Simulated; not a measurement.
# MoH2Cl2O3: 37Cl NMR of the central transition

Cell: a Materials Project structure (computed, not necessarily an observed phase).

Space group Pmn2_1 (No. 31); a = 9.2640, b = 3.9299, c = 7.8900 Å.

| site | Wyckoff | site symmetry | x | y | z |
| --- | --- | --- | --- | --- | --- |
| H | 4b | 1 | 0.5849 | 0.8428 | 0.4526 |
| Mo | 2a | m.. | 0.5000 | 0.6618 | 0.7949 |
| Cl | 4b | 1 | 0.7464 | 0.7499 | 0.7362 |
| O11 | 2a | m.. | 0.5000 | 0.7243 | 0.4956 |
| O13 | 2a | m.. | 0.5000 | 0.6996 | 0.0098 |
| O15 | 2a | m.. | 0.5000 | 0.2149 | 0.7648 |

One atom of each set is listed.

Level of theory: DFT, PBE, plane waves and PAW, scalar-relativistic, 420 eV cutoff, Γ-centred 3×6×3 k-points, Fermi–Dirac smearing 0.02 eV.

37Cl has I = 3/2 and Q = -63.93 mb (Pyykkö 2018); at 21.1 T its Larmor frequency is ν₀ = 73.4 MHz. Only the quadrupole interaction is simulated: positions count from each site's isotropic chemical shift, and shift anisotropy, dipolar and J coupling are left out.

Simulated pattern of one Cl site (static powder, Gaussian broadening 50 kHz):

(offset (kHz), height): (-746.2, 1), (-694.8, 26), (-643.3, 75), (-591.9, 100), (-540.5, 76), (-489.0, 58), (-437.6, 50), (-386.2, 46), (-334.7, 43), (-283.3, 41), (-231.9, 39), (-180.4, 38), (-129.0, 38), (-77.6, 38), (-26.1, 37), (25.3, 31), (76.7, 31), (128.2, 33), (179.6, 37), (231.0, 43), (282.5, 58), (333.9, 87), (385.3, 34), (436.8, 1)

(1) Which |C_Q| and η does the pattern imply?

## Answers

(1) The pattern spans 1064 kHz before broadening and its centre of gravity is at -192 kHz, which fixes P_Q; the places of the horns and steps fix η. That gives P_Q = 23.7 MHz, |C_Q| = 23.7 MHz and η = 0.08. The sign of C_Q can't be read from the pattern.

At Cl V_zz points along its bond to Mo (within 5°).

With ν_Q/ν₀ up to 0.16, terms beyond second order are no longer negligible.

The largest force is 1.0 eV/Å, so the atoms aren't at the calculated equilibrium and relaxing them would move these values. Without spin–orbit coupling (the program notes it for Mo) the gradients can shift by some per cent, and by up to a factor of two, as the program warns.

Run time: the run behind this (16 atoms in its input) took 32 s on one thread of Arm Neoverse V2. Launch command: `dft run input.yaml --threads 1 --pin off --max-ram 2560MiB --backend cpu --events-out ev --progress --plain --runs-dir out`. The host was shared with other jobs. The program was a development build.
